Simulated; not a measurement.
Here is a calculation.

The input input.yaml:

```yaml
crystal:
  lattice:
    - [4.155481, 0.0, 0.0]
    - [0.0, 4.155481, 0.0]
    - [0.0, 0.0, 4.155481]
  atoms:
    - { symbol: Pb, position: [0.0, 0.0, 0.0] }
    - { symbol: Hf, position: [0.5, 0.5, 0.5] }
    - { symbol: O, position: [0.5, 0.5, 0.0] }
    - { symbol: O, position: [0.5, 0.0, 0.5] }
    - { symbol: O, position: [0.0, 0.5, 0.5] }
hamiltonian:
  xc: pbesol
  pseudopotentials: { kind: paw }
  hubbard: { sites: [{ species: Hf, l: d, u_eff: 4.0 }] }
kpoints:
  mp_grid: { grid: [7, 7, 7] }
scf:
  occupations: { method: fermi_dirac, width: 0.05 }
  n_extra_bands: 12
output:
  forces: true
  stress: true
  eigenvalues: true
  dos: { projected: true, de: 0.05, nscf_kmesh: { grid: [11, 11, 11] } }
```

Potentials or basis: built-in PAW.

Launch:

```sh
$ dft run input.yaml --threads 2 --pin off --max-ram 5632MiB --backend cpu --events-out ev --progress --plain --runs-dir out
```

(1) Predict the band gap on the k mesh.

(2) Predict the pressure.

## Answers

(1) 2.56 eV, indirect (least direct gap 2.70 eV).

(2) -2.0 GPa.

Caveat: odd divisions of the mesh miss points on the zone boundary, where band edges often lie, so the gap on the mesh can be too wide; the pressure holds a Pulay correction of +0.6 GPa for the finite cutoff; spin-orbit coupling is left out, which as a rule narrows the gap of such compounds by several tenths of an eV; the PAW data sets come from PBE, with cores solved anew for the run's functional, which leaves a small shift of forces and pressure.

Run time: the run behind this (5 atoms in its input) took 7.3 s on 2 threads of Arm Neoverse V2, with a peak memory of 0.45 GiB. The host was shared with other jobs. The program was a development build.
